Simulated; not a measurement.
Crystal: Cu.

```
CELL_PARAMETERS angstrom
2.53076 0.00000 0.00000
-1.26538 2.19171 0.00000
0.00000 0.00000 8.26182
ATOMIC_POSITIONS crystal
Cu 0.66667 0.33333 0.75000
Cu 0.00000 0.00000 0.50000
Cu 0.33333 0.66667 0.25000
Cu 0.00000 0.00000 0.00000
```

This isn't the form of Cu at room conditions, which is fcc.

Base run:

* Program: an electronic-structure code
* Functional: r2SCAN
* Potentials or basis: all-electron LAPW, scalar-relativistic
* Cutoff: 279 eV
* Density cutoff: 1117 eV
* Basis error allowed: 0.002 eV/atom
* k mesh: 12 × 12 × 4
* Occupations: fermi-dirac, width 0.05 eV
* Spin: no spin polarisation

Its results: pressure -0.2 GPa.

The run is repeated on the same cell with these changes: functional from r2SCAN to LDA. What comes out?

Pressure -8.3 GPa.

Not every run made on this cell is shown here.

Wall-clock times with 4 atoms in the input: LDA band structure, 29 s; r2SCAN band structure, 32 s. They ran on 2 threads of Arm Neoverse V2. The times give a sense of scale, and aren't a controlled comparison. The hosts were shared, and the program was a development build.
